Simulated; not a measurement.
Method: DFT PBE, scalar-relativistic, plane waves, PAW. All cells share a 420 eV cutoff and Γ-centred k meshes spaced at most about 0.3 Å⁻¹ (about 0.25 or finer for metals, 2π included). No spin polarisation.

These are static total energies at zero pressure.

Problem. Which of these relaxed structures of SiNi is the lowest in energy?
A.

```
CELL_PARAMETERS angstrom
2.63766 0.00000 0.00000
0.00000 2.63766 0.00000
0.00000 0.00000 3.27280
ATOMIC_POSITIONS crystal
Si 0.50000 0.50000 0.50000
Ni 0.00000 0.00000 0.00000
```

B.

```
CELL_PARAMETERS angstrom
4.51939 0.00000 0.00000
0.00000 4.51939 0.00000
0.00000 0.00000 4.51939
ATOMIC_POSITIONS crystal
Si 0.84638 0.84638 0.84638
Si 0.65362 0.15362 0.34638
Si 0.34638 0.65362 0.15362
Si 0.15362 0.34638 0.65362
Ni 0.14893 0.14893 0.14893
Ni 0.35107 0.85107 0.64893
Ni 0.64893 0.35107 0.85107
Ni 0.85107 0.64893 0.35107
```

C.

```
CELL_PARAMETERS angstrom
0.00000 2.37013 2.37013
2.37013 0.00000 2.37013
2.37013 2.37013 0.00000
ATOMIC_POSITIONS crystal
Si 0.00000 0.00000 0.00000
Ni 0.50000 0.50000 0.50000
```

Solution. B. The next of these, A, lies 122 meV/atom higher. Forms: B FeSi (B20) type, P2_13; A CuAu (L1_0) type, P4/mmm; C rock salt type, Fm-3m. Counting Si atoms around Ni (those within 1.25 times the shortest such distance or 1.15 times the sum of covalent radii, 1.27 where that leaves under three): B has Ni 7; A has Ni 8; C has Ni 6. Origin: A and C, invented; B, reached from a cell as deposited in COD. The lowest form computed isn't among them: it has the MnP type, space group Pnma (No. 62), 12.2 Å³/atom, is reached from a measured cell (COD) and lies 102 meV/atom below the best shown.

A magnetic state wasn't ruled out in cells without spin, among them P2_13, P4/mmm. Cells relaxed within their symmetry can be saddle points. Some candidate types were left out of the draw beforehand, so a known form may be missing.
